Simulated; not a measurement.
How the vibrations of ScAl change with volume

The calculation used an electronic-structure code, DFT PBE, scalar-relativistic, plane waves, PAW. Cutoff 420 eV, 12×12×12 k-points (Γ-centred), Fermi-Dirac smearing of 0.15 eV. No spin polarisation. Phonons by linear response, acoustic sum rule imposed.

Equilibrium structure at this level:
```cif
data_structure
_symmetry_space_group_name_H-M 'P 1'
_symmetry_Int_Tables_number 1
_cell_length_a 3.3827
_cell_length_b 3.3827
_cell_length_c 3.3827
_cell_angle_alpha 90.000
_cell_angle_beta 90.000
_cell_angle_gamma 90.000
_cell_volume 38.71
loop_
_atom_site_label
_atom_site_type_symbol
_atom_site_fract_x
_atom_site_fract_y
_atom_site_fract_z
_atom_site_occupancy
Sc1 Sc 0.50000 0.50000 0.50000 1
Al1 Al 0.00000 0.00000 0.00000 1
```

In a metal, frequencies depend on the k mesh and the smearing, soft modes most.

Cells at 0.98 and 1.02 times the equilibrium volume were relaxed in shape and atoms as far as symmetry leaves them free; γ = −d ln ν / d ln V, modes matched by rank.

**Question.** Give the optical frequencies at Γ (cm⁻¹) at the three volumes and the mode Grüneisen parameters.

**Answer.**
| 0.98 V | V | 1.02 V | γ | degeneracy |
| --- | --- | --- | --- | --- |
| 288 | 278 | 269 | 1.64 | 3 |

**Question.** What pressures hold the two strained cells, and what bulk modulus follows?

**Answer.** 1.57 GPa at 0.98 V and -1.42 GPa at 1.02 V, so B = −dP/d ln V ≈ 75 GPa.

Wall times, where recorded: PBE single point (2 runs, 2 atoms), 2 to 2.5 s each on one thread; PBE cell relaxation (2 atoms), 5.3 s on 2 threads; PBE phonon run (3 runs), 7.5 to 20 s each on one thread. They ran on various AMD EPYC and Arm Neoverse processors. The times give a sense of scale, and aren't a controlled comparison. The hosts were shared, so the times are rough. The program was a development build.
